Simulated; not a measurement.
# How much do the gradients of BP with Ge replacing B depend on the method?

Cell: a supercell of BP (zinc blende type, F-43m) built from a COD entry, with the ions relaxed around the defect (PBE).

```cif
data_structure
_symmetry_space_group_name_H-M 'P 1'
_symmetry_Int_Tables_number 1
_cell_length_a 9.6266
_cell_length_b 9.6266
_cell_length_c 9.6266
_cell_angle_alpha 60.000
_cell_angle_beta 60.000
_cell_angle_gamma 60.000
_cell_volume 630.81
loop_
_atom_site_label
_atom_site_type_symbol
_atom_site_fract_x
_atom_site_fract_y
_atom_site_fract_z
_atom_site_occupancy
Ge1 Ge 0.00000 0.00000 0.00000 1
B2 B 0.99937 0.99937 0.33797 1
B3 B 0.99937 0.99937 0.66328 1
B4 B 0.99937 0.33797 0.99937 1
B5 B 0.99927 0.33358 0.33358 1
B6 B 0.99937 0.33797 0.66328 1
B7 B 0.99937 0.66328 0.99937 1
B8 B 0.99937 0.66328 0.33797 1
B9 B 0.99975 0.66675 0.66675 1
B10 B 0.33797 0.99937 0.99937 1
B11 B 0.33358 0.99927 0.33358 1
B12 B 0.33797 0.99937 0.66328 1
B13 B 0.33358 0.33358 0.99927 1
B14 B 0.33358 0.33358 0.33358 1
B15 B 0.33367 0.33367 0.66633 1
B16 B 0.33797 0.66328 0.99937 1
B17 B 0.33367 0.66633 0.33367 1
B18 B 0.33367 0.66633 0.66633 1
B19 B 0.66328 0.99937 0.99937 1
B20 B 0.66328 0.99937 0.33797 1
B21 B 0.66675 0.99975 0.66675 1
B22 B 0.66328 0.33797 0.99937 1
B23 B 0.66633 0.33367 0.33367 1
B24 B 0.66633 0.33367 0.66633 1
B25 B 0.66675 0.66675 0.99975 1
B26 B 0.66633 0.66633 0.33367 1
B27 B 0.66675 0.66675 0.66675 1
P28 P 0.09320 0.09320 0.09320 1
P29 P 0.08321 0.08321 0.41679 1
P30 P 0.09320 0.09320 0.72041 1
P31 P 0.08321 0.41679 0.08321 1
P32 P 0.08321 0.41679 0.41679 1
P33 P 0.08429 0.41687 0.74942 1
P34 P 0.09320 0.72041 0.09320 1
P35 P 0.08429 0.74942 0.41687 1
P36 P 0.08429 0.74942 0.74942 1
P37 P 0.41679 0.08321 0.08321 1
P38 P 0.41679 0.08321 0.41679 1
P39 P 0.41687 0.08429 0.74942 1
P40 P 0.41679 0.41679 0.08321 1
P41 P 0.41678 0.41678 0.41678 1
P42 P 0.41678 0.41678 0.74965 1
P43 P 0.41687 0.74942 0.08429 1
P44 P 0.41678 0.74965 0.41678 1
P45 P 0.41687 0.74942 0.74942 1
P46 P 0.72041 0.09320 0.09320 1
P47 P 0.74942 0.08429 0.41687 1
P48 P 0.74942 0.08429 0.74942 1
P49 P 0.74942 0.41687 0.08429 1
P50 P 0.74965 0.41678 0.41678 1
P51 P 0.74942 0.41687 0.74942 1
P52 P 0.74942 0.74942 0.08429 1
P53 P 0.74942 0.74942 0.41687 1
P54 P 0.75000 0.75000 0.75000 1
```

Sites (sets of like atoms) are named by element and the number of their first atom in this list.

First run. Method: Kohn–Sham DFT, PBE, plane waves and PAW, scalar-relativistic, 420 eV cutoff, Γ-centred 3×3×3 k-points, Fermi–Dirac smearing 0.01 eV, cell charge +1.

```csv
site,atom,V_zz (10²¹ V/m²),η
Ge,1,0.00,–
B2,2,0.18,0.79
B5,5,-0.067,0.00
B9,9,-0.040,0.00
B15,15,-0.035,0.53
P28,28,3.02,0.00
P29,29,0.34,0.46
P33,33,-0.53,0.89
P41,41,0.063,0.00
```

Second run. The same atoms and settings, except that the functional is r2SCAN and the cutoff is 500 eV.

Problem. What does the second run give?

Solution. 

```
site  atom    V_zz     η  change of V_zz
  Ge     1    0.00     –            0.00
  B2     2    0.19  0.79           +0.01
  B5     5  -0.066  0.00            0.00
  B9     9  -0.039  0.00            0.00
 B15    15  -0.036  0.51            0.00
 P28    28    3.15  0.00           +0.13
 P29    29    0.34  0.40            0.00
 P33    33   -0.54  0.89           -0.01
 P41    41   0.071  0.00           +0.01
```

The largest change of V_zz is on P28, from 3.02 to 3.15. In per cent, |V_zz| changes by +1 to +5 on P (all sites that start above 0.5). Other sites without a gradient aren't listed.

The defect repeats with the cell of 54 atoms, so it feels its images: sites between two images don't show the values beside a lone defect, and zeros or small values of η there can come from the images' arrangement. The relaxation keeps the site symmetry -43m of the start, so the impurity can't leave its site; a start off the site could end lower. A uniform background compensates the cell's charge.
For the first run: The cell keeps the host's lattice, where the PBE pressure is 6 GPa (in a charged cell this depends on the convention for the mean potential).

Of two timed runs behind this (inputs of 54 atoms), the shorter needed 3 min of wall time and the longer 4.3 min, on one thread of Arm Neoverse V1. Launch command: `dft run input.yaml --threads 1 --pin off --max-ram 3072MiB --backend cpu --events-out ev --progress --plain --runs-dir out`. The machines were shared, and the program was a development build.
